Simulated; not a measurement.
# SiO2 (P6_422): further runs, part 2 of 2

Earlier steps stand in the parts before.

### 3 Single point, PBE

Input file input.yaml:

```yaml
crystal:
  lattice:
    - [5.0605222284, 0.0, 0.0]
    - [-2.5302611142, 4.3825408062, 0.0]
    - [0.0, 0.0, 5.54135331]
  atoms:
    - { symbol: Si, position: [0.5, 0.0, 0.0] }
    - { symbol: Si, position: [0.5, 0.5, 0.6666666667] }
    - { symbol: Si, position: [0.0, 0.5, 0.3333333333] }
    - { symbol: O, position: [0.20860537, 0.79139463, 0.1666666667] }
    - { symbol: O, position: [0.20860537, 0.41721074, 0.5] }
    - { symbol: O, position: [0.41721074, 0.20860537, 0.8333333333] }
    - { symbol: O, position: [0.79139463, 0.20860537, 0.1666666667] }
    - { symbol: O, position: [0.79139463, 0.58278926, 0.5] }
    - { symbol: O, position: [0.58278926, 0.79139463, 0.8333333333] }
hamiltonian:
  xc: pbe
  pseudopotentials: { kind: paw }
kpoints:
  mp_grid: { grid: [6, 6, 5] }
scf:
  occupations: { method: fermi_dirac, width: 0.05 }
basis:
  ecutwfc: "500 eV"
output:
  forces: true
  stress: true
  eigenvalues: true
  write_density: true
  write_potential: true
  elf: true
  volumetric_format: npy
```

Potentials or basis: built-in PAW.

Started as:

```console
$ dft run input.yaml --threads 4 --pin off --max-ram 11264MiB --backend cpu --events-out ev --progress --plain --runs-dir out
```

The program printed:

```text
Warning: RAYON_NUM_THREADS=4 ignored (pool sized by the plan → 4); use --threads N
Engine: dft, aarch64-unknown-linux-gnu
Pseudopotentials: kind: paw
Pseudopotential: Si, paw, valence charge 4, recommended cutoff 420 eV (normal), Si.paw
Pseudopotential: O, paw, valence charge 6, recommended cutoff 420 eV (normal), O.paw
Functional definition: PBE
  parameter kappa = 0.804
  parameter beta = 0.06672455060314922
[... 57 lines left out ...]
--- Stress (GPa, compression-positive) ---
        5.022250       0.000000      -0.000000
        0.000000       5.022250      -0.000000
       -0.000000       0.000000       4.934826
  P = ⅓ Tr σ = 4.9931 GPa (49.931 kbar)
--- Band table (eV; the first three rows and the last of 21) ---
  k-point 0: bands = ["-17.5611", "-16.1001", "-16.1001", "-15.5008", "-15.4513", "-15.4513", "-6.6892", "-6.6892", "-3.8567", "-3.5869", "-3.4913", "-3.4913", "-1.0281", "-1.0015", "-1.0015", "-0.7049", "0.1339", "0.1424", "0.1424", "0.8711", "0.8711", "1.3991", "1.3991", "1.6683", "7.5777", "10.8592", "10.8592", "11.0988", "11.0988", "11.9810", "12.9889", "14.0419", "15.0016"]
  k-point 1: bands = ["-17.4889", "-16.5390", "-15.7135", "-15.4958", "-15.4573", "-15.4496", "-7.4071", "-5.8092", "-3.9018", "-3.7949", "-3.7418", "-3.1209", "-1.0727", "-0.9535", "-0.8292", "-0.5948", "-0.0425", "0.0676", "0.1249", "0.3646", "0.9964", "1.2944", "1.7124", "1.7355", "7.9397", "10.6360", "10.7162", "10.9759", "11.5981", "12.2333", "12.7806", "13.9040", "14.5167"]
  k-point 2: bands = ["-17.2786", "-16.9502", "-15.4833", "-15.4797", "-15.4687", "-15.4496", "-7.8166", "-4.9274", "-4.2015", "-3.9722", "-3.9571", "-2.8405", "-0.9685", "-0.8272", "-0.6874", "-0.3467", "-0.3139", "-0.1062", "-0.1006", "0.0443", "0.7464", "1.5347", "1.8125", "1.8644", "8.8555", "9.9459", "10.4159", "11.3312", "12.0729", "12.2472", "12.9034", "13.7528", "13.9558"]
  k-point 20: bands = ["-17.0557", "-16.5144", "-16.3114", "-15.5096", "-15.4856", "-15.4744", "-6.3716", "-5.8343", "-4.9899", "-3.5793", "-3.2669", "-3.2660", "-1.3954", "-1.0430", "-1.0016", "-0.2555", "-0.1680", "-0.1258", "0.6216", "0.8266", "0.8966", "1.0921", "1.1400", "1.3633", "10.4700", "10.9935", "11.5340", "11.5886", "11.9455", "12.0988", "12.2207", "12.7500", "13.1289"]
```

rho_z.tsv:

```text
# z_ang	rho[e/angstrom^3]
# format = dft-planar-average/11
# lattice	5.060522228	0.000000000	0.000000000
# lattice	-2.530261114	4.382540806	0.000000000
# lattice	0.000000000	0.000000000	5.541353310
# sites	9
# site	14	2.530261114	0.000000000	0.000000000
# site	14	1.265130557	2.191270403	3.694235540
# site	14	-1.265130557	2.191270403	1.847117770
# site	8	-0.946782946	3.468319260	0.923558885
# site	8	0.000000000	1.828443093	2.770676655
# site	8	1.583478168	0.914221546	4.617794425
# site	8	3.477044061	0.914221546	0.923558885
# site	8	2.530261114	2.554097713	2.770676655
# site	8	0.946782946	3.468319260	4.617794425
0.000000	1.563658e-1
0.123141	1.696025e-1
0.246282	2.099488e-1
0.369424	2.818269e-1
0.492565	3.870764e-1
0.615706	5.094769e-1
0.738847	6.162027e-1
0.861988	6.769930e-1
0.985129	6.769930e-1
1.108271	6.162027e-1
1.231412	5.094769e-1
1.354553	3.870764e-1
1.477694	2.818269e-1
1.600835	2.099488e-1
1.723977	1.696025e-1
1.847118	1.563658e-1
1.970259	1.696025e-1
2.093400	2.099488e-1
2.216541	2.818269e-1
2.339683	3.870764e-1
2.462824	5.094769e-1
2.585965	6.162027e-1
2.709106	6.769930e-1
2.832247	6.769930e-1
2.955388	6.162027e-1
3.078530	5.094769e-1
3.201671	3.870764e-1
3.324812	2.818269e-1
3.447953	2.099488e-1
3.571094	1.696025e-1
3.694236	1.563658e-1
3.817377	1.696025e-1
3.940518	2.099488e-1
4.063659	2.818269e-1
4.186800	3.870764e-1
4.309941	5.094769e-1
4.433083	6.162027e-1
4.556224	6.769930e-1
4.679365	6.769930e-1
4.802506	6.162027e-1
4.925647	5.094769e-1
5.048789	3.870764e-1
5.171930	2.818269e-1
5.295071	2.099488e-1
5.418212	1.696025e-1
```

Wall time 5.2 s (4 threads of Arm Neoverse N1, shared host); peak memory 0.46 GiB.

Results:

| Item | Value |
| --- | --- |
| Free energy | -5322.1701 eV |
| Pressure | 5.0 GPa |
| Largest force | 0.248 eV/Å |
| Band gap on the k mesh | 5.71 eV, indirect (least direct gap 5.91 eV) |

Forces in eV/Å, atoms in the order of the input:
```
Si   0.000  0.000  0.000
Si   0.000  0.000  0.000
Si   0.000  0.000  0.000
O   -0.215  0.124  0.000
O    0.000 -0.248  0.000
O   -0.215 -0.124  0.000
O    0.215 -0.124  0.000
O    0.000  0.248  0.000
O    0.215  0.124  0.000
```

Caveat: odd divisions of the mesh miss points on the zone boundary, where band edges often lie, so the gap on the mesh can be too wide. A k mesh can miss the band edges.

### 4 Single point, PBE

input.yaml, as its differences from that of step 3:

```diff
@@ -19,7 +19,5 @@
 kpoints:
-  mp_grid: { grid: [6, 6, 5] }
+  mp_grid: { grid: [8, 8, 7] }
 scf:
   occupations: { method: fermi_dirac, width: 0.05 }
-basis:
-  ecutwfc: "500 eV"
 output:
```

Started as:

```console
$ dft run input.yaml --threads 4 --pin off --max-ram 11264MiB --backend cpu --events-out ev --progress --plain --runs-dir out
```

It took 8.9 s on 4 threads of Arm Neoverse N1, shared host; peak memory 0.44 GiB.

It converged, with:

```yaml
Free_energy: -5322.1399 eV
Pressure: 5.0 GPa
Largest_force: 0.248 eV/Å
Band_gap_on_the_k_mesh: 5.71 eV, indirect (least direct gap 5.91 eV)
```

Forces in eV/Å, atoms in the order of the input:
```
Si   0.000  0.000  0.000
Si   0.000  0.000  0.000
Si   0.000  0.000  0.000
O   -0.214  0.124  0.000
O    0.000 -0.248  0.000
O   -0.214 -0.124  0.000
O    0.214 -0.124  0.000
O    0.000  0.248  0.000
O    0.214  0.124  0.000
```

Stress tensor (GPa, compression positive):
```
5.01 0.00 0.00
0.00 5.01 0.00
0.00 0.00 4.92
```

Levels at points of the mesh, in eV from the valence-band top:
```
            k point  band 21  band 22  band 23  band 24  band 25  band 26  band 27  band 28
 (0.00, 0.00, 0.00)    -0.99    -0.47    -0.47    -0.20     5.71     8.99     8.99     9.23
(0.00, -0.50, 0.00)    -1.16    -1.01    -0.36    -0.01     7.77     8.59     9.67     9.72
```

Caveat: odd divisions of the mesh miss points on the zone boundary, where band edges often lie, so the gap on the mesh can be too wide; the pressure holds a Pulay correction of +0.6 GPa for the finite cutoff. A k mesh can miss the band edges.

### 5 Summary

```tsv
task	level	cell	k mesh	cutoff (eV)	gap on the mesh (eV)	pressure (GPa)	largest force (eV/Å)
relaxation of cell and atoms	r2SCAN+rVV10	relaxed	6 × 6 × 5	500	6.19	0.0	-
single point	PBE	as given	6 × 6 × 5	500	5.71	5.0	0.25
single point	PBE	as given	8 × 8 × 7	420	5.71	5.0	0.25
```

Alike in all rows: potentials or basis built-in PAW; no spin polarisation; smearing fermi-dirac 0.05 eV.

Caveats: odd divisions of the mesh miss points on the zone boundary, where band edges often lie, so the gap on the mesh can be too wide; the plane-wave basis is chosen anew once the cell has moved, so the energies of steps on either side of that aren't comparable (some runs); the PAW data sets come from PBE, with cores solved anew for the run's functional, which leaves a small shift of forces and pressure (some runs).

Total energies depend on the potentials used, so only differences within one code and one set of settings carry meaning.
